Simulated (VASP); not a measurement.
# CuNi (R-3m) in VASP: single point with PBE

Aim: the single point of CuNi with PBE.

Everything below comes from runs of VASP 6.6.1. Logs are shortened: lines on timing, memory, paths and dates and some standing lists are left out, and cuts for length are marked.

## 1. Starting point

The structure is trigonal, space group R-3m (No. 166). Conventional cell: a = 2.478 Å, b = 2.478 Å, c = 12.215 Å, α = 90.00°, β = 90.00°, γ = 120.00°. Around Cu (site symmetry -3m) lie 6 Cu at 2.48 Å and 6 Ni at 2.49 Å. Around Ni (site symmetry -3m) lie 6 Ni at 2.48 Å and 6 Cu at 2.49 Å.

The cell comes from a database or a generator and needn't be the stable form of this composition.

## 2. Single point, PBE, collinear spin, typed start

File INCAR:

```
SYSTEM = CuNi
PREC     = Accurate       ! precision mode
ENCUT    = 520            ! plane-wave cutoff, eV
EDIFF    = 1E-6           ! SCF threshold, eV
ISMEAR   = -1             ! smearing method
SIGMA    = 0.05           ! smearing width, eV
LREAL    = .FALSE.        ! projectors in reciprocal space
LASPH    = .TRUE.         ! aspherical terms in the spheres
NELM     = 150            ! most SCF steps
ALGO     = Normal         ! electronic algorithm
ISIF     = 2              ! what is computed and relaxed
LWAVE    = .FALSE.        ! write WAVECAR
LCHARG   = .FALSE.        ! write CHGCAR
ISPIN    = 2              ! spin polarisation
MAGMOM   = 0.7 1.5        ! initial moments
LORBIT   = 11             ! projections on sites
LMAXMIX  = 4              ! l up to which the mixer works
GGA      = PE             ! functional
NBANDS   = 22             ! bands
```

File KPOINTS:

```
regular mesh
0
G
  14 14 14
  0 0 0
```

File POSCAR:

```
CuNi
1.0
    1.2389857026      0.7153287289      4.0715166638
   -1.2389857026      0.7153287289      4.0715166638
    0.0000000000     -1.4306574578      4.0715166638
Cu Ni
1 1
Direct
    0.0000000000      0.0000000000      0.0000000000
    0.5000000000      0.5000000000      0.5000000000
```

Potentials or basis: VASP PAW PBE potentials, release 64 (Cu, Ni).

The run is started by

```console
$ cat potpaw_PBE.64/Cu/POTCAR potpaw_PBE.64/Ni/POTCAR > POTCAR
$ mpirun -np 1 vasp_std > vasp.out
```

OUTCAR:

```text
SYSTEM = CuNi
   PREC = Accurate
   ENCUT = 520
   EDIFF = 1E-6
   ISMEAR = -1
   LREAL = .FALSE.
   LASPH = .TRUE.
   NELM = 150
   ISIF = 2
   ISPIN = 2
   LORBIT = 11
   GGA = PE

 ion  position               nearest neighbor table
   1  0.000  0.000  0.000-   2 2.49   2 2.49   2 2.49   2 2.49   2 2.49   2 2.49
   2  0.500  0.500  0.500-   1 2.49   1 2.49   1 2.49   1 2.49   1 2.49   1 2.49

  LATTYP: Found a trigonal (rhomboedric) cell.
 ALAT       =     4.3155565928
 COS(alpha) =     0.8351499994

  Lattice vectors:

 A1 = (   1.2389857026,   0.7153287289,   4.0715166638)
 A2 = (  -1.2389857026,   0.7153287289,   4.0715166638)
 A3 = (   0.0000000000,  -1.4306574578,   4.0715166638)

Analysis of symmetry for initial positions (statically):
=====================================================================
 Subroutine PRICEL returns:
 Original cell was already a primitive cell.

 Routine SETGRP: Setting up the symmetry group for a
 trigonal (rhombohedral) supercell.

 Subroutine GETGRP returns: Found 12 space group operations
 (whereof 12 operations were pure point group operations)
 out of a pool of 12 trial point group operations.

The static configuration has the point symmetry D_3d.

Analysis of symmetry for dynamics (positions and initial velocities):
=====================================================================
 Subroutine PRICEL returns:
 Original cell was already a primitive cell.

 Routine SETGRP: Setting up the symmetry group for a
 trigonal (rhombohedral) supercell.

 Subroutine GETGRP returns: Found 12 space group operations
 (whereof 12 operations were pure point group operations)
 out of a pool of 12 trial point group operations.

The dynamic configuration has the point symmetry D_3d.

Analysis of structural, dynamic, and magnetic symmetry:
=====================================================================
 Subroutine PRICEL returns:
 Original cell was already a primitive cell.

 Routine SETGRP: Setting up the symmetry group for a
 trigonal (rhombohedral) supercell.

 Subroutine GETGRP returns: Found 12 space group operations
 (whereof 12 operations were pure point group operations)
 out of a pool of 12 trial point group operations.

The overall configuration has the point symmetry D_3d.

 Subroutine INISYM returns: Found 12 space group operations
 (whereof 12 operations are pure point group operations),
 and found     1 'primitive' translations

----------------------------------------------------------------------------------------
[... 115 lines left out ...]
  Fermi-wavevector in a.u.,A,eV,Ry     =   1.620521  3.062342 35.730121  2.626090
  Thomas-Fermi vector in A             =   2.714447
   LORBIT       =     11    0 simple, 1 ext, 2 COOP (PROOUT), +10 PAW based schemes
   GGA     = PE    functional components
   LHFCALC =     F    Hartree Fock is set to
   AEXX    =    0.0000 exact exchange contribution
   IVDW    =     0    specifies the selected vdW correction
   LEPSILON=     F    determine dielectric tensor
   LRPA    =     F    only Hartree local field effects (RPA)
 spin polarized calculation
  energy-cutoff  :      520.00
  volume of cell :       21.65
 maximum number of plane-waves:       597
   NGX = 15   NGY = 15   NGZ = 15

 number of electron      20.9999995 magnetization       0.0000567

 Free energy of the ion-electron system (eV)
  ---------------------------------------------------
  ext. energy  EPLUGINS =         0.00000000
  ---------------------------------------------------
  free energy    TOTEN  =        -9.15699528 eV

  energy without entropy =       -9.14641512  energy(sigma->0) =       -9.15170520

 E-fermi :   8.8041     XC(G=0): -13.2540

 val. band max:        8.7954259162   @ k =   0.4286   0.4286   0.2143
 cond. band min:       8.8304063931   @ k =  -0.4286  -0.4286   0.2857
 fundamental gap:      0.0349804768
 Fermi energy:         8.8040571667

 spin component 1

 k-point     1 :       0.0000    0.0000    0.0000
  band No.  band energies     occupation
      1      -0.4858      1.00000
      2       3.9291      1.00000
      3       5.9161      1.00000
      4       5.9161      1.00000
      5       6.5022      1.00000
      6       6.5022      1.00000
[... 589 lines left out ...]
     21      38.6112      0.00000
     22      38.7972      0.00000

 [... further k-points ...]

 spin component 2

 k-point     1 :       0.0000    0.0000    0.0000
  band No.  band energies     occupation
      1      -0.4860      1.00000
      2       3.9290      1.00000
      3       5.9161      1.00000
      4       5.9161      1.00000
      5       6.5022      1.00000
      6       6.5022      1.00000
[... 589 lines left out ...]
     21      38.6111      0.00000
     22      38.7971      0.00000

 [... further k-points ...]

------------------------ aborting loop because EDIFF is reached ----------------------------------------

  FORCE on cell =-STRESS in cart. coord.  units (eV):
  Direction    XX          YY          ZZ          XY          YZ          ZX
  --------------------------------------------------------------------------------------
  -------------------------------------------------------------------------------------
  Total        1.1407424      1.1407424      1.1720456      0.0000000      0.0000000     -0.0000000
  in kB       84.4148296     84.4148296     86.7312586      0.0000000      0.0000000     -0.0000000
  external PRESSURE =      85.1869726 kB  Pullay stress =       0.0000000 kB

 VOLUME and BASIS-vectors are now :
 -----------------------------------------------------------------------------
  energy-cutoff  :      520.00
  volume of cell :       21.65
      direct lattice vectors                 reciprocal lattice vectors
     1.238985703  0.715328729  4.071516664     0.403555908  0.232993112  0.081869574
    -1.238985703  0.715328729  4.071516664    -0.403555908  0.232993112  0.081869574
     0.000000000 -1.430657458  4.071516664     0.000000000 -0.465986224  0.081869574

 POSITION                                       TOTAL-FORCE (eV/Angst)
 -----------------------------------------------------------------------------------
      0.00000      0.00000      0.00000         0.000000      0.000000      0.000000
      0.00000      0.00000      6.10727        -0.000000     -0.000000     -0.000000
 -----------------------------------------------------------------------------------
    total drift:                               -0.000000      0.000000     -0.000000

  FREE ENERGIE OF THE ION-ELECTRON SYSTEM (eV)
  ---------------------------------------------------
  free  energy   TOTEN  =        -9.1569952828 eV

  energy  without entropy=       -9.1464151179  energy(sigma->0) =       -9.15170520

 total charge

# of ion       s       p       d       tot
------------------------------------------
    1        0.472   0.447   9.177  10.096
    2        0.493   0.482   8.371   9.345
--------------------------------------------------
tot          0.965   0.928  17.548  19.441

 magnetization (x)

# of ion       s       p       d       tot
------------------------------------------
    1       -0.000  -0.000  -0.000  -0.000
    2       -0.000  -0.000   0.000   0.000
--------------------------------------------------
tot         -0.000  -0.000   0.000   0.000
```

stdout:

```text
POSCAR found type information on POSCAR CuNi
 POSCAR found :  2 types and       2 ions
 scaLAPACK will be used
 LDA part: xc-table for (Slater+PW92), standard interpolation
 POSCAR, INCAR and KPOINTS ok, starting setup
 FFT: planning ... GRIDC
 FFT: planning ... GRID_SOFT
 FFT: planning ... GRID
 WAVECAR not read
 entering main loop
```

Run time: 3.2 min. Hardware: 1 thread of Intel Xeon 6975P-C (Granite Rapids), shared host; peak memory 0.36 GiB.

What came out:

| Property | Result |
| --- | --- |
| Free energy | -9.1570 eV |
| Pressure | 8.5 GPa |
| Band gap on the k mesh | none (metal or under the smearing width) |
| Net moment | 0.00 μB per cell |
| Valence electrons inside the program's atomic spheres | Cu 10.10; Ni 9.35 |

Caveat: the starting moments collapsed, and a magnetic state may lie lower.
